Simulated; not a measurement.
A relaxation computed with an electronic-structure code, from input to last step.

```yaml
crystal:
  lattice:
    - [4.1112913636, 0.0, 0.0]
    - [0.0, 4.1112913636, 0.0]
    - [0.0, 0.0, 4.1112913636]
  atoms:
    - { symbol: Rb, position: [0.5, 0.5, 0.5] }
    - { symbol: Au, position: [0.0, 0.0, 0.0] }
basis:
  ecutwfc: 500
kpoints:
  mp_grid: { grid: [10, 10, 10] }
hamiltonian:
  xc: r2scan
scf:
  occupations: { method: gaussian, width: 0.02 }
output:
  forces: true
  stress: true
  eigenvalues: true
  write_density: true
  write_potential: true
  elf: true
  volumetric_format: npy
relax:
  adjacent_minimum: "off"
  f_tol: 0.008
  max_steps: 50
  cell: { stress_tol: 0.08, p_target: -1.0 }
```

```bash
dft run input.yaml --threads 1 --pin off --max-ram 2560MiB --backend cpu --events-out ev --progress --plain --runs-dir out
```

Method: DFT r2SCAN, scalar-relativistic, plane waves, PAW.

Of 4 frames 4 are shown, positions in Å and forces in eV/Å; the SCF threshold varies from step to step. Steps run on the plane waves of an earlier cell, with a Pulay correction in the pressure. The basis is chosen afresh for the last frame, the zero of the energies, and at times for earlier ones too; energy and pressure step there, also at an unchanged geometry. The relaxation lowers the enthalpy F + PV at the target pressure, so the free energy itself can rise.

```xyz
2
Lattice="4.1113 0.0000 0.0000 0.0000 4.1113 0.0000 0.0000 0.0000 4.1113" Properties=species:S:1:pos:R:3:forces:R:3 pbc="T T T" step=1 free_energy_over_end_meV_per_atom=-7.48 pressure_GPa=-0.16
Rb    2.0556    2.0556    2.0556    0.0000    0.0000    0.0000
Au    0.0000    0.0000    0.0000    0.0000    0.0000    0.0000
2
Lattice="4.1406 0.0000 0.0000 0.0000 4.1406 0.0000 0.0000 0.0000 4.1406" Properties=species:S:1:pos:R:3:forces:R:3 pbc="T T T" step=2 free_energy_over_end_meV_per_atom=-5.85 pressure_GPa=-0.47
Rb    2.0703    2.0703    2.0703    0.0000    0.0000    0.0000
Au    0.0000    0.0000    0.0000    0.0000    0.0000    0.0000
2
Lattice="4.1927 0.0000 0.0000 0.0000 4.1927 0.0000 0.0000 0.0000 4.1927" Properties=species:S:1:pos:R:3:forces:R:3 pbc="T T T" step=3 free_energy_over_end_meV_per_atom=0.45 pressure_GPa=-0.94
Rb    2.0964    2.0964    2.0964    0.0000    0.0000    0.0000
Au    0.0000    0.0000    0.0000    0.0000    0.0000    0.0000
2
Lattice="4.1927 0.0000 0.0000 0.0000 4.1927 0.0000 0.0000 0.0000 4.1927" Properties=species:S:1:pos:R:3:forces:R:3 pbc="T T T" step=4 free_energy_over_end_meV_per_atom=0.00 pressure_GPa=-0.93
Rb    2.0964    2.0964    2.0964    0.0000    0.0000    0.0000
Au    0.0000    0.0000    0.0000    0.0000    0.0000    0.0000
```

It took 41 s on 1 thread of Arm Neoverse V1, with other jobs on the host, peak memory 0.54 GiB.

Spin–orbit coupling is left out, which can shift energies with elements as heavy as these.